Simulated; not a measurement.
Space group P3_121 (No. 152). a = 5.009 Å, b = 5.009 Å, c = 11.257 Å, α = 90.00°, β = 90.00°, γ = 120.00°
| atom | site | symmetry | x | y | z |
| --- | --- | --- | --- | --- | --- |
| Ga | 3a | .2. | 0.4608 | 0.0000 | 0.3333 |
| P | 3b | .2. | 0.4622 | 0.0000 | 0.8333 |
| O | 6c | 1 | 0.4073 | 0.3114 | 0.3938 |
| O | 6c | 1 | 0.4122 | 0.2675 | 0.8737 |

Equation of state of this GaPO4 structure (not necessarily the ground state), with shape and atoms relaxed at each volume where symmetry leaves them free. All numbers below come from DFT PBE, scalar-relativistic, plane waves, PAW.

Plane waves to 420 eV, a k mesh through Γ of 6×6×2 on the computed 18-atom cell and Gaussian smearing (0.02 eV); no spin polarisation.

```json
{"V (Å³/atom)": "11.960", "E − E(largest V) (meV/atom)": "14.16", "P (GPa)": "6.01", "gap on mesh (eV)": "4.69"}
{"V (Å³/atom)": "12.368", "E − E(largest V) (meV/atom)": "1.33", "P (GPa)": "4.17", "gap on mesh (eV)": "4.63"}
{"V (Å³/atom)": "12.775", "E − E(largest V) (meV/atom)": "-7.18", "P (GPa)": "2.57", "gap on mesh (eV)": "4.56"}
{"V (Å³/atom)": "13.183", "E − E(largest V) (meV/atom)": "-11.94", "P (GPa)": "1.21", "gap on mesh (eV)": "4.49"}
{"V (Å³/atom)": "13.591", "E − E(largest V) (meV/atom)": "-13.47", "P (GPa)": "0.01", "gap on mesh (eV)": "4.42"}
{"V (Å³/atom)": "13.999", "E − E(largest V) (meV/atom)": "-12.15", "P (GPa)": "-1.02", "gap on mesh (eV)": "4.34"}
{"V (Å³/atom)": "14.406", "E − E(largest V) (meV/atom)": "-8.34", "P (GPa)": "-1.93", "gap on mesh (eV)": "4.25"}
{"V (Å³/atom)": "14.950", "E − E(largest V) (meV/atom)": "0.00", "P (GPa)": "-2.98", "gap on mesh (eV)": "4.14"}
```

Fit a third-order Birch–Murnaghan equation to E(V).

V0 = 13.60 Å³/atom, B0 = 37 GPa, B0' = 3.6.

Cost: 8 runs of about 29 core-minutes in all, on Arm Neoverse V2 (shared hosts).